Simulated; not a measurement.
TiPd under changes of volume

One of the cells (16.079 Å³/atom); the others are scaled copies at fixed shape and fractional positions:

```
Pd Ti
1.0
     3.18000    0.00000    0.00000
     0.00000    3.18000    0.00000
     0.00000    0.00000    3.18000
Pd Ti
1 1
Direct
  0.00000 0.00000 0.00000
  0.50000 0.50000 0.50000
```

* Program: an electronic-structure code
* Functional: LDA
* Potentials or basis: built-in PAW
* Cutoff: 420 eV (not typed: the program's choice for these potentials)
* k mesh: 8 × 8 × 8
* Occupations: fermi-dirac, width 0.05 eV
* Spin: no spin polarisation

```csv
volume (Å³/atom),energy over the lowest point (meV/atom),pressure (GPa)
15.114,0.00,-2.1
15.436,7.91,-5.6
15.757,22.47,-8.8
16.079,?,?
16.400,68.58,-13.9
16.722,98.87,-16.1
17.043,133.25,-18.0
```

Question: What does the run at 16.079 Å³/atom give?

Answer: Energy over the lowest point 42.92 meV/atom; pressure -11.5 GPa.

Worked out: A Birch-Murnaghan fit of order 3 (a polynomial in V^(-2/3)) to the other rows has its minimum at 14.93 Å³/atom, just outside them, with B0 = V·E''(V) = 185 GPa and B' = 4.6. It gives 42.94 meV/atom at 16.079 Å³/atom, against the run's 42.92, and -dE/dV = -11.5 GPa, against -11.5.

Energies are extrapolated to zero smearing.

Caveats: the PAW data sets come from PBE, with cores solved anew for the run's functional, which leaves a small shift of forces and pressure.

Cost: 7 timed runs behind this (LDA single point; inputs of 2 atoms) needed 3.7 to 5.6 s of wall time each (median 4.7 s), on 2 threads of Intel Xeon at 2.5 GHz (Skylake/Cascade Lake). Launch command: `dft run input.yaml --threads 2 --pin off --max-ram 5632MiB --backend cpu --events-out ev --progress --plain --runs-dir out`. The hosts were shared, and the program was a development build.
